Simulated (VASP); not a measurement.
# MnRh (P4/mmm) in VASP: further runs, part 5 of 8

VASP 6.6.1. Earlier steps stand in the parts before.

### Step 53. Equation of state, PBE, collinear spin, ferromagnetic start, 13.33 Å³/atom

INCAR

```
PREC     = Accurate       # precision mode
ENCUT    = 460            # plane-wave cutoff, eV
EDIFF    = 0.001          # SCF threshold, eV
ISMEAR   = 1              # smearing method
SIGMA    = 0.1            # smearing width, eV
LREAL    = False          # projectors in reciprocal space
LASPH    = True           # aspherical terms in the spheres
NELM     = 100            # most SCF steps
ALGO     = Normal         # electronic algorithm
ISIF     = 2              # what is computed and relaxed
LWAVE    = False          # write WAVECAR
LCHARG   = False          # write CHGCAR
ISPIN    = 2              # spin polarisation
MAGMOM   = 0.6 4          # initial moments
LORBIT   = 11             # projections on sites
LMAXMIX  = 4              # l up to which the mixer works
GGA      = PE             # functional
ADDGRID  = False
```

KPOINTS

```
Automatic mesh
0
Gamma
  6 6 5
```

POSCAR

```
MnRh
1.0
    2.7508577344      0.0000000000      0.0000000000
    0.0000000000      2.7508577344      0.0000000000
    0.0000000000      0.0000000000      3.5240379453
Rh Mn
1 1
Direct
    0.5000000000      0.5000000000      0.5000000000
    0.0000000000      0.0000000000      0.0000000000
```

Command:

```bash
$ cat potpaw_PBE.64/Rh_pv/POTCAR potpaw_PBE.64/Mn_pv/POTCAR > POTCAR
$ mpirun -np 1 vasp_std > vasp.out
```

It took 18 s on 1 thread of Intel Xeon Platinum 8488C (Sapphire Rapids), shared host; peak memory 0.15 GiB.

These settings aren't checked as converged: the numbers below hold their error.

What came out:

```
Free energy                                           : -16.4216 eV
Pressure                                              : 4.4 GPa
Band gap on the k mesh                                : none (metal or under the smearing width)
Net moment                                            : 3.19 μB per cell
Site moments                                          : Rh +0.04; Mn +3.07 μB
Valence electrons inside the program's atomic spheres : Rh 13.87; Mn 11.64
```

Caveat: the k mesh is coarse (spacing up to 0.38 Å⁻¹), so the values aren't converged.

### Step 54. Equation of state, PBE, collinear spin, ferromagnetic start, 14.16 Å³/atom

INCAR is that of step 53.

KPOINTS is that of step 53.

POSCAR

```
MnRh
1.0
    2.8064455945      0.0000000000      0.0000000000
    0.0000000000      2.8064455945      0.0000000000
    0.0000000000      0.0000000000      3.5952498172
Rh Mn
1 1
Direct
    0.5000000000      0.5000000000      0.5000000000
    0.0000000000      0.0000000000      0.0000000000
```

Potentials or basis: VASP PAW PBE potentials, release 64 (Rh_pv, Mn_pv).

Command:

```bash
$ cat potpaw_PBE.64/Rh_pv/POTCAR potpaw_PBE.64/Mn_pv/POTCAR > POTCAR
$ mpirun -np 1 vasp_std > vasp.out
```

It took 21 s on 1 thread of Intel Xeon Platinum 8488C (Sapphire Rapids), shared host; peak memory 0.15 GiB.

The run converged, but some of its settings lie outside the range that counts as converged, so its numbers aren't taken as properties of the crystal.

What came out:

* Free energy: -16.4169 eV
* Pressure: -5.3 GPa
* Band gap on the k mesh: none (metal or under the smearing width)
* Net moment: 3.38 μB per cell
* Site moments: Rh +0.00; Mn +3.27 μB
* Valence electrons inside the program's atomic spheres: Rh 13.79; Mn 11.55

Caveat: the k mesh is coarse (spacing up to 0.37 Å⁻¹), so the values aren't converged.

### Step 55. Equation of state, PBE, collinear spin, ferromagnetic start, 13.33 Å³/atom

Edit INCAR of step 54 so:

```diff
@@ -2,3 +2,3 @@
 ENCUT    = 460            # plane-wave cutoff, eV
-EDIFF    = 0.001          # SCF threshold, eV
+EDIFF    = 1E-4           # SCF threshold, eV
 ISMEAR   = 1              # smearing method
```

KPOINTS is that of step 54.

POSCAR

```
MnRh
1.0
    2.7508577344      0.0000000000      0.0000000000
    0.0000000000      2.7508577344      0.0000000000
    0.0000000000      0.0000000000      3.5240379453
Rh Mn
1 1
Direct
    0.5000000000      0.5000000000      0.5000000000
    0.0000000000      0.0000000000      0.0000000000
```

Command:

```bash
$ cat potpaw_PBE.64/Rh_pv/POTCAR potpaw_PBE.64/Mn_pv/POTCAR > POTCAR
$ mpirun -np 1 vasp_std > vasp.out
```

Run time: 20 s. Hardware: 1 thread of Intel Xeon Platinum 8488C (Sapphire Rapids), shared host; peak memory 0.15 GiB.

These settings aren't checked as converged: the numbers below hold their error.

What came out:

| Item | Value |
| --- | --- |
| Free energy | -16.4218 eV |
| Pressure | 4.6 GPa |
| Band gap on the k mesh | none (metal or under the smearing width) |
| Net moment | 3.20 μB per cell |
| Site moments | Rh +0.04; Mn +3.08 μB |
| Valence electrons inside the program's atomic spheres | Rh 13.87; Mn 11.64 |

Caveat: the k mesh is coarse (spacing up to 0.38 Å⁻¹), so the values aren't converged.

### Step 56. Equation of state, PBE, collinear spin, ferromagnetic start, 14.16 Å³/atom

INCAR is that of step 55.

KPOINTS is that of step 55.

POSCAR

```
MnRh
1.0
    2.8064455945      0.0000000000      0.0000000000
    0.0000000000      2.8064455945      0.0000000000
    0.0000000000      0.0000000000      3.5952498172
Rh Mn
1 1
Direct
    0.5000000000      0.5000000000      0.5000000000
    0.0000000000      0.0000000000      0.0000000000
```

Command:

```bash
$ cat potpaw_PBE.64/Rh_pv/POTCAR potpaw_PBE.64/Mn_pv/POTCAR > POTCAR
$ mpirun -np 1 vasp_std > vasp.out
```

Wall time 22 s (1 thread of Intel Xeon Platinum 8488C (Sapphire Rapids), shared host); peak memory 0.15 GiB.

These settings aren't checked as converged: the numbers below hold their error.

What came out:

| Item | Value |
| --- | --- |
| Free energy | -16.4169 eV |
| Pressure | -5.3 GPa |
| Band gap on the k mesh | none (metal or under the smearing width) |
| Net moment | 3.38 μB per cell |
| Site moments | Rh +0.00; Mn +3.27 μB |
| Valence electrons inside the program's atomic spheres | Rh 13.79; Mn 11.55 |

Caveat: the k mesh is coarse (spacing up to 0.37 Å⁻¹), so the values aren't converged.

### Step 57. Equation of state, PBE, collinear spin, ferromagnetic start, 13.33 Å³/atom

Edit INCAR of step 56 so:

```diff
@@ -2,3 +2,3 @@
 ENCUT    = 460            # plane-wave cutoff, eV
-EDIFF    = 1E-4           # SCF threshold, eV
+EDIFF    = 1E-5           # SCF threshold, eV
 ISMEAR   = 1              # smearing method
```

KPOINTS is that of step 56.

POSCAR

```
MnRh
1.0
    2.7508577344      0.0000000000      0.0000000000
    0.0000000000      2.7508577344      0.0000000000
    0.0000000000      0.0000000000      3.5240379453
Rh Mn
1 1
Direct
    0.5000000000      0.5000000000      0.5000000000
    0.0000000000      0.0000000000      0.0000000000
```

Potentials or basis: VASP PAW PBE potentials, release 64 (Rh_pv, Mn_pv).

Command:

```bash
$ cat potpaw_PBE.64/Rh_pv/POTCAR potpaw_PBE.64/Mn_pv/POTCAR > POTCAR
$ mpirun -np 1 vasp_std > vasp.out
```

Run time: 23 s. Hardware: 1 thread of Intel Xeon Platinum 8488C (Sapphire Rapids), shared host; peak memory 0.15 GiB.

These settings aren't checked as converged: the numbers below hold their error.

Results:

| Quantity | Value |
| --- | --- |
| Free energy | -16.4218 eV |
| Pressure | 4.6 GPa |
| Band gap on the k mesh | none (metal or under the smearing width) |
| Net moment | 3.21 μB per cell |
| Site moments | Rh +0.04; Mn +3.08 μB |
| Valence electrons inside the program's atomic spheres | Rh 13.87; Mn 11.64 |

Caveat: the k mesh is coarse (spacing up to 0.38 Å⁻¹), so the values aren't converged.

### Step 58. Equation of state, PBE, collinear spin, ferromagnetic start, 14.16 Å³/atom

INCAR is that of step 57.

KPOINTS is that of step 57.

POSCAR

```
MnRh
1.0
    2.8064455945      0.0000000000      0.0000000000
    0.0000000000      2.8064455945      0.0000000000
    0.0000000000      0.0000000000      3.5952498172
Rh Mn
1 1
Direct
    0.5000000000      0.5000000000      0.5000000000
    0.0000000000      0.0000000000      0.0000000000
```

Command:

```bash
$ cat potpaw_PBE.64/Rh_pv/POTCAR potpaw_PBE.64/Mn_pv/POTCAR > POTCAR
$ mpirun -np 1 vasp_std > vasp.out
```

Run time: 27 s. Hardware: 1 thread of Intel Xeon Platinum 8488C (Sapphire Rapids), shared host; peak memory 0.15 GiB.

The run converged, but some of its settings lie outside the range that counts as converged, so its numbers aren't taken as properties of the crystal.

What came out:

```
Free energy                                           : -16.4169 eV
Pressure                                              : -5.3 GPa
Band gap on the k mesh                                : none (metal or under the smearing width)
Net moment                                            : 3.38 μB per cell
Site moments                                          : Rh +0.00; Mn +3.27 μB
Valence electrons inside the program's atomic spheres : Rh 13.79; Mn 11.55
```

Caveat: the k mesh is coarse (spacing up to 0.37 Å⁻¹), so the values aren't converged.

### Step 59. Equation of state, PBE, collinear spin, ferromagnetic start, 13.33 Å³/atom

Edit INCAR of step 58 so:

```diff
@@ -2,3 +2,3 @@
 ENCUT    = 460            # plane-wave cutoff, eV
-EDIFF    = 1E-5           # SCF threshold, eV
+EDIFF    = 1E-6           # SCF threshold, eV
 ISMEAR   = 1              # smearing method
@@ -17,2 +17,2 @@
 GGA      = PE             # functional
-ADDGRID  = False
+ADDGRID  = True
```

KPOINTS is that of step 58.

POSCAR

```
MnRh
1.0
    2.7508577344      0.0000000000      0.0000000000
    0.0000000000      2.7508577344      0.0000000000
    0.0000000000      0.0000000000      3.5240379453
Rh Mn
1 1
Direct
    0.5000000000      0.5000000000      0.5000000000
    0.0000000000      0.0000000000      0.0000000000
```

Command:

```bash
$ cat potpaw_PBE.64/Rh_pv/POTCAR potpaw_PBE.64/Mn_pv/POTCAR > POTCAR
$ mpirun -np 1 vasp_std > vasp.out
```

It took 30 s on 1 thread of Intel Xeon Platinum 8488C (Sapphire Rapids), shared host; peak memory 0.21 GiB.

The run converged, but some of its settings lie outside the range that counts as converged, so its numbers aren't taken as properties of the crystal.

What came out:

| Property | Result |
| --- | --- |
| Free energy | -16.4219 eV |
| Pressure | 4.6 GPa |
| Band gap on the k mesh | none (metal or under the smearing width) |
| Net moment | 3.21 μB per cell |
| Site moments | Rh +0.04; Mn +3.08 μB |
| Valence electrons inside the program's atomic spheres | Rh 13.87; Mn 11.64 |

Caveat: the k mesh is coarse (spacing up to 0.38 Å⁻¹), so the values aren't converged.

### Step 60. Equation of state, PBE, collinear spin, ferromagnetic start, 14.16 Å³/atom

INCAR is that of step 59.

KPOINTS is that of step 59.

POSCAR

```
MnRh
1.0
    2.8064455945      0.0000000000      0.0000000000
    0.0000000000      2.8064455945      0.0000000000
    0.0000000000      0.0000000000      3.5952498172
Rh Mn
1 1
Direct
    0.5000000000      0.5000000000      0.5000000000
    0.0000000000      0.0000000000      0.0000000000
```

Potentials or basis: VASP PAW PBE potentials, release 64 (Rh_pv, Mn_pv).

Command:

```bash
$ cat potpaw_PBE.64/Rh_pv/POTCAR potpaw_PBE.64/Mn_pv/POTCAR > POTCAR
$ mpirun -np 1 vasp_std > vasp.out
```

Run time: 33 s. Hardware: 1 thread of Intel Xeon Platinum 8488C (Sapphire Rapids), shared host; peak memory 0.2 GiB.

The run converged, but some of its settings lie outside the range that counts as converged, so its numbers aren't taken as properties of the crystal.

Results:

```
Free energy                                           : -16.4169 eV
Pressure                                              : -5.5 GPa
Band gap on the k mesh                                : none (metal or under the smearing width)
Net moment                                            : 3.38 μB per cell
Site moments                                          : Rh -0.00; Mn +3.27 μB
Valence electrons inside the program's atomic spheres : Rh 13.79; Mn 11.55
```

Caveat: the k mesh is coarse (spacing up to 0.37 Å⁻¹), so the values aren't converged.

### Step 61. Equation of state, PBE, collinear spin, ferromagnetic start, 13.33 Å³/atom

Edit INCAR of step 60 so:

```diff
@@ -6,3 +6,3 @@
 LREAL    = False          # projectors in reciprocal space
-LASPH    = True           # aspherical terms in the spheres
+LASPH    = False          # aspherical terms in the spheres
 NELM     = 100            # most SCF steps
@@ -17,2 +17,2 @@
 GGA      = PE             # functional
-ADDGRID  = True
+ADDGRID  = False
```

KPOINTS is that of step 60.

POSCAR

```
MnRh
1.0
    2.7508577344      0.0000000000      0.0000000000
    0.0000000000      2.7508577344      0.0000000000
    0.0000000000      0.0000000000      3.5240379453
Rh Mn
1 1
Direct
    0.5000000000      0.5000000000      0.5000000000
    0.0000000000      0.0000000000      0.0000000000
```

Command:

```bash
$ cat potpaw_PBE.64/Rh_pv/POTCAR potpaw_PBE.64/Mn_pv/POTCAR > POTCAR
$ mpirun -np 1 vasp_std > vasp.out
```

It took 22 s on 1 thread of Intel Xeon Platinum 8488C (Sapphire Rapids), shared host; peak memory 0.15 GiB.

The run converged, but some of its settings lie outside the range that counts as converged, so its numbers aren't taken as properties of the crystal.

Results:

```yaml
Free_energy: -16.4105 eV
Pressure: 4.8 GPa
Band_gap_on_the_k_mesh: none (metal or under the smearing width)
Net_moment: 3.23 μB per cell
Site_moments: Rh +0.03; Mn +3.10 μB
Valence_electrons_inside_the_program's_atomic_spheres: Rh 13.87; Mn 11.64
```

Caveat: the k mesh is coarse (spacing up to 0.38 Å⁻¹), so the values aren't converged.

### Step 62. Equation of state, PBE, collinear spin, ferromagnetic start, 14.16 Å³/atom

INCAR is that of step 61.

KPOINTS is that of step 61.

POSCAR

```
MnRh
1.0
    2.8064455945      0.0000000000      0.0000000000
    0.0000000000      2.8064455945      0.0000000000
    0.0000000000      0.0000000000      3.5952498172
Rh Mn
1 1
Direct
    0.5000000000      0.5000000000      0.5000000000
    0.0000000000      0.0000000000      0.0000000000
```

Command:

```bash
$ cat potpaw_PBE.64/Rh_pv/POTCAR potpaw_PBE.64/Mn_pv/POTCAR > POTCAR
$ mpirun -np 1 vasp_std > vasp.out
```

Wall time 21 s (1 thread of Intel Xeon Platinum 8488C (Sapphire Rapids), shared host); peak memory 0.15 GiB.

The run converged, but some of its settings lie outside the range that counts as converged, so its numbers aren't taken as properties of the crystal.

What came out:

```yaml
Free_energy: -16.4085 eV
Pressure: -5.1 GPa
Band_gap_on_the_k_mesh: none (metal or under the smearing width)
Net_moment: 3.42 μB per cell
Site_moments: Rh +0.01; Mn +3.31 μB
Valence_electrons_inside_the_program's_atomic_spheres: Rh 13.79; Mn 11.55
```

Caveat: the k mesh is coarse (spacing up to 0.37 Å⁻¹), so the values aren't converged.

### Step 63. Equation of state, PBE, collinear spin, ferromagnetic start, 13.33 Å³/atom

Edit INCAR of step 62 so:

```diff
@@ -1,8 +1,8 @@
-PREC     = Accurate       # precision mode
+PREC     = Normal         # precision mode
 ENCUT    = 460            # plane-wave cutoff, eV
-EDIFF    = 1E-6           # SCF threshold, eV
+EDIFF    = 1E-4           # SCF threshold, eV
 ISMEAR   = 1              # smearing method
 SIGMA    = 0.1            # smearing width, eV
-LREAL    = False          # projectors in reciprocal space
-LASPH    = False          # aspherical terms in the spheres
+LREAL    = Auto         
+LASPH    = True           # aspherical terms in the spheres
 NELM     = 100            # most SCF steps
```

KPOINTS is that of step 62.

POSCAR

```
MnRh
1.0
    2.7508577344      0.0000000000      0.0000000000
    0.0000000000      2.7508577344      0.0000000000
    0.0000000000      0.0000000000      3.5240379453
Rh Mn
1 1
Direct
    0.5000000000      0.5000000000      0.5000000000
    0.0000000000      0.0000000000      0.0000000000
```

Potentials or basis: VASP PAW PBE potentials, release 64 (Rh_pv, Mn_pv).

Command:

```bash
$ cat potpaw_PBE.64/Rh_pv/POTCAR potpaw_PBE.64/Mn_pv/POTCAR > POTCAR
$ mpirun -np 1 vasp_std > vasp.out
```

It took 16 s on 1 thread of Intel Xeon Platinum 8488C (Sapphire Rapids), shared host; peak memory 0.12 GiB.

These settings aren't checked as converged: the numbers below hold their error.

What came out:

- Free energy: -16.4256 eV
- Pressure: 4.6 GPa
- Band gap on the k mesh: none (metal or under the smearing width)
- Net moment: 3.20 μB per cell
- Site moments: Rh +0.04; Mn +3.08 μB
- Valence electrons inside the program's atomic spheres: Rh 13.87; Mn 11.64

Caveat: the k mesh is coarse (spacing up to 0.38 Å⁻¹), so the values aren't converged.

### Step 64. Equation of state, PBE, collinear spin, ferromagnetic start, 14.16 Å³/atom

INCAR is that of step 63.

KPOINTS is that of step 63.

POSCAR

```
MnRh
1.0
    2.8064455945      0.0000000000      0.0000000000
    0.0000000000      2.8064455945      0.0000000000
    0.0000000000      0.0000000000      3.5952498172
Rh Mn
1 1
Direct
    0.5000000000      0.5000000000      0.5000000000
    0.0000000000      0.0000000000      0.0000000000
```

Command:

```bash
$ cat potpaw_PBE.64/Rh_pv/POTCAR potpaw_PBE.64/Mn_pv/POTCAR > POTCAR
$ mpirun -np 1 vasp_std > vasp.out
```

Wall time 17 s (1 thread of Intel Xeon Platinum 8488C (Sapphire Rapids), shared host); peak memory 0.13 GiB.

These settings aren't checked as converged: the numbers below hold their error.

Results:

```yaml
Free_energy: -16.4195 eV
Pressure: -5.2 GPa
Band_gap_on_the_k_mesh: none (metal or under the smearing width)
Net_moment: 3.38 μB per cell
Site_moments: Rh +0.00; Mn +3.27 μB
Valence_electrons_inside_the_program's_atomic_spheres: Rh 13.79; Mn 11.55
```

Caveat: the k mesh is coarse (spacing up to 0.37 Å⁻¹), so the values aren't converged.

### Step 65. Equation of state, PBE, collinear spin, ferromagnetic start, 13.33 Å³/atom

Edit INCAR of step 64 so:

```diff
@@ -1,7 +1,7 @@
-PREC     = Normal         # precision mode
-ENCUT    = 460            # plane-wave cutoff, eV
-EDIFF    = 1E-4           # SCF threshold, eV
+PREC     = Accurate       # precision mode
+ENCUT    = 280            # plane-wave cutoff, eV
+EDIFF    = 1E-6           # SCF threshold, eV
 ISMEAR   = 1              # smearing method
 SIGMA    = 0.1            # smearing width, eV
-LREAL    = Auto         
+LREAL    = False          # projectors in reciprocal space
 LASPH    = True           # aspherical terms in the spheres
```

KPOINTS

```
Automatic mesh
0
Gamma
  8 8 7
```

POSCAR

```
MnRh
1.0
    2.7508577344      0.0000000000      0.0000000000
    0.0000000000      2.7508577344      0.0000000000
    0.0000000000      0.0000000000      3.5240379453
Rh Mn
1 1
Direct
    0.5000000000      0.5000000000      0.5000000000
    0.0000000000      0.0000000000      0.0000000000
```

Command:

```bash
$ cat potpaw_PBE.64/Rh_pv/POTCAR potpaw_PBE.64/Mn_pv/POTCAR > POTCAR
$ mpirun -np 1 vasp_std > vasp.out
```

It took 20 s on 1 thread of Intel Xeon Platinum 8488C (Sapphire Rapids), shared host; peak memory 0.14 GiB.

These settings aren't checked as converged: the numbers below hold their error.

Results:

| Property | Result |
| --- | --- |
| Free energy | -16.3829 eV |
| Band gap on the k mesh | none (metal or under the smearing width) |
| Net moment | 3.34 μB per cell |
| Site moments | Rh +0.07; Mn +3.17 μB |
| Valence electrons inside the program's atomic spheres | Rh 13.86; Mn 11.64 |

Caveat: the cutoff is under 1.25 times the usual one of these potentials, so pressure, stress and relaxed cells hold a basis-set (Pulay) error.

### Step 66. Equation of state, PBE, collinear spin, ferromagnetic start, 14.16 Å³/atom

INCAR is that of step 65.

KPOINTS is that of step 65.

POSCAR

```
MnRh
1.0
    2.8064455945      0.0000000000      0.0000000000
    0.0000000000      2.8064455945      0.0000000000
    0.0000000000      0.0000000000      3.5952498172
Rh Mn
1 1
Direct
    0.5000000000      0.5000000000      0.5000000000
    0.0000000000      0.0000000000      0.0000000000
```

Potentials or basis: VASP PAW PBE potentials, release 64 (Rh_pv, Mn_pv).

Command:

```bash
$ cat potpaw_PBE.64/Rh_pv/POTCAR potpaw_PBE.64/Mn_pv/POTCAR > POTCAR
$ mpirun -np 1 vasp_std > vasp.out
```

Wall time 21 s (1 thread of Intel Xeon Platinum 8488C (Sapphire Rapids), shared host); peak memory 0.14 GiB.

These settings aren't checked as converged: the numbers below hold their error.

What came out:

```yaml
Free_energy: -16.3928 eV
Band_gap_on_the_k_mesh: none (metal or under the smearing width)
Net_moment: 3.50 μB per cell
Site_moments: Rh +0.04; Mn +3.36 μB
Valence_electrons_inside_the_program's_atomic_spheres: Rh 13.78; Mn 11.55
```

Caveat: the cutoff is under 1.25 times the usual one of these potentials, so pressure, stress and relaxed cells hold a basis-set (Pulay) error.

### Step 67. Equation of state, PBE, collinear spin, ferromagnetic start, 13.33 Å³/atom

Edit INCAR of step 66 so:

```diff
@@ -1,3 +1,3 @@
 PREC     = Accurate       # precision mode
-ENCUT    = 280            # plane-wave cutoff, eV
+ENCUT    = 520            # plane-wave cutoff, eV
 EDIFF    = 1E-6           # SCF threshold, eV
```

KPOINTS

```
Automatic mesh
0
Gamma
  6 6 5
```

POSCAR

```
MnRh
1.0
    2.7508577344      0.0000000000      0.0000000000
    0.0000000000      2.7508577344      0.0000000000
    0.0000000000      0.0000000000      3.5240379453
Rh Mn
1 1
Direct
    0.5000000000      0.5000000000      0.5000000000
    0.0000000000      0.0000000000      0.0000000000
```

Command:

```bash
$ cat potpaw_PBE.64/Rh_pv/POTCAR potpaw_PBE.64/Mn_pv/POTCAR > POTCAR
$ mpirun -np 1 vasp_std > vasp.out
```

Run time: 25 s. Hardware: 1 thread of Intel Xeon Platinum 8488C (Sapphire Rapids), shared host; peak memory 0.16 GiB.

These settings aren't checked as converged: the numbers below hold their error.

Results:

* Free energy: -16.4229 eV
* Pressure: 4.9 GPa
* Band gap on the k mesh: none (metal or under the smearing width)
* Net moment: 3.21 μB per cell
* Site moments: Rh +0.04; Mn +3.08 μB
* Valence electrons inside the program's atomic spheres: Rh 13.87; Mn 11.64

Caveat: the k mesh is coarse (spacing up to 0.38 Å⁻¹), so the values aren't converged.

(Part 5 of 8 ends here.)
